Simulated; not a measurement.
# Property card for LiPb

These are results of DFT PBE, scalar-relativistic, plane waves, PAW, not measurements.

Plane waves to 420 eV, a k mesh through Γ of 12×12×12 on the computed 2-atom cell and Gaussian smearing (0.10 eV); no spin polarisation.

The structure is relaxed at this level of theory with its symmetry kept. Whether it is the stable form of this composition wasn't checked.

It takes space group Pm-3m (No. 221, cubic). The conventional cell has a = 3.576 Å, b = 3.576 Å, c = 3.576 Å, α = 90.00°, β = 90.00°, γ = 90.00°. Li (site symmetry m-3m) is surrounded by 8 Pb at 3.10 Å. Pb (site symmetry m-3m) is surrounded by 8 Li at 3.10 Å.

| Property | Result |
| --- | --- |
| Volume per atom | 22.87 Å³ |
| Formation energy from the elements' standard states (uncorrected) | -0.272 eV/atom |
| Kohn–Sham band gap | none (metal) |
| Density of states at the Fermi level | 0.71 states/eV per cell |
| Löwdin character within 0.5 eV of the Fermi level | Pb 6p 81 %, Pb 6s 10 %, unprojected 5 % |
| Bader charges (e) | Li (1 in the cell) 0.84, Pb (1 in the cell) -0.84 |

Spin-orbit coupling is left out, which matters for the bands of heavy elements.

Time and hardware: 3 timed runs behind this needed 3.3 to 26 s of wall time each, on one thread of Intel Xeon Platinum 8259CL (Skylake/Cascade Lake), where recorded. Of these: PBE single point, 26 s. Some hosts were shared, so the times are rough. The program was a development build.
